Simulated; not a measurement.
The system is BaFeO3.

```xyz
5
Lattice="4.0200 0.0000 0.0000 0.0000 4.0200 0.0000 0.0000 0.0000 4.0200" Properties=species:S:1:pos:R:3 pbc="T T T"
Ba    0.0000    0.0000    0.0000
Fe    2.0100    2.0100    2.0100
O     2.0100    0.0000    2.0100
O     0.0000    2.0100    2.0100
O     2.0100    2.0100    0.0000
```

| Item | Value |
| --- | --- |
| Program | unnamed code |
| Task | relaxation of cell and atoms |
| Functional | LDA |
| Potentials or basis | built-in PAW |
| Cutoff | 420 eV (not typed: the program's choice for these potentials) |
| k mesh | 7 × 7 × 7 |
| Occupations | fermi-dirac, width 0.05 eV |
| Spin | collinear spin, ferromagnetic start |
| Starting moments | [0.0, 3.0, 0.0, 0.0, 0.0] μB |

At the start: volume 12.99 Å³/atom.

How do energy, volume and symmetry change on relaxing?

It ends after 8 steps and the volume is 11.27 Å³/atom (-13.2 %); space group Pm-3m (No. 221, to 0.05 Å); moment 3.21 μB per cell.

The path:
| step | energy change (eV) | largest force (eV/Å) | volume (Å³) |
| --- | --- | --- | --- |
| 1 | 0.0000 | 0.0000 | 64.96 |
| 2 | -0.5082 | 0.0000 | 58.01 |
| 3 | -0.5353 | 0.0000 | 56.18 |
| 4 | -0.5346 | 0.0000 | 56.59 |
| 5 | -0.5347 | 0.0000 | 56.58 |
| 6 | -0.5116 | 0.0000 | 56.58 |
| 7 | -0.5133 | 0.0000 | 56.36 |
| 8 | -0.5127 | 0.0000 | 56.36 |

Final structure:
```
Ba Fe O
1.0
     3.83409    0.00000    0.00000
     0.00000    3.83409    0.00000
     0.00000    0.00000    3.83409
Ba Fe O
1 1 3
Direct
  0.00000 0.00000 0.00000
  0.50000 0.50000 0.50000
  0.50000 0.00000 0.50000
  0.00000 0.50000 0.50000
  0.50000 0.50000 0.00000
```

Caveat: the plane-wave basis is chosen anew once the cell has moved, so the energies of steps on either side of that aren't comparable; the pressure holds a Pulay correction of +0.9 GPa for the finite cutoff; the volume moved by -13 % from the deposited cell, more than functionals usually miss; a cell with one magnetic atom can't hold antiferromagnetic order, which such compounds often take; the PAW data sets come from PBE, with cores solved anew for the run's functional, which leaves a small shift of forces and pressure.

The LDA cell relaxation behind this (5 atoms in its input) took 19 s (wall time) on 2 threads of Intel Xeon Platinum 8375C (Ice Lake), with a peak memory of 0.46 GiB. The command was `dft run input.yaml --threads 2 --pin off --max-ram 5632MiB --backend cpu --events-out ev --progress --plain --runs-dir out`. The host was shared with other jobs. The program was a development build.
